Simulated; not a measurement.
ZnHgTe2 (P-4m2)

The calculation used an electronic-structure code, DFT PBE, scalar-relativistic, plane waves, PAW.

Cutoff 420 eV; k points 10×10×8 on the computed 4-atom cell (Γ-centred); Gaussian smearing, width 0.10 eV; no spin polarisation.

The structure is relaxed at this level of theory with its symmetry kept. Whether it is the stable form of this composition wasn't checked.

```xyz
4
Lattice="4.5205 0.0000 0.0000 0.0000 4.5205 0.0000 0.0000 0.0000 6.4523" Properties=species:S:1:pos:R:3 pbc="T T T"
Zn    2.2603    2.2603    3.2262
Hg    0.0000    0.0000    0.0000
Te    0.0000    2.2603    1.7525
Te    2.2603    0.0000    4.6998
```

| Property | Result |
| --- | --- |
| Space group | P-4m2 (No. 115) |
| Volume per atom | 32.96 Å³ |
| Formation energy from the elements' standard states (Br, Hg as crystals; uncorrected) | -0.309 eV/atom |
| Kohn–Sham band gap | zero, with almost no states at the Fermi level |
| Density of states at the Fermi level | 0.00 states/eV per cell (so small that it hangs on the mesh: a semimetal, or crossings between mesh points) |
| Löwdin character within 0.5 eV of the Fermi level | Te 5p 89 % |
| Bulk modulus | 38 GPa |
| Its pressure derivative | 4.8 |
| Bader charges (e) | Zn (1 in the cell) 0.52, Hg (1 in the cell) 0.13, Te (2 in the cell) -0.33 |

Spin-orbit coupling is left out, which matters for the bands of heavy elements.

Cost: 9 of the runs behind this needed 10 s to 4.5 min of wall time each (median 2.4 min), on one thread (processor not recorded). Of these: PBE cell relaxation, 2.3 min; PBE fixed-volume relaxation (4 runs), 2.4 to 4.1 min each; PBE single point, 4.5 min. Each time covers all that its run computed. The program was a development build.
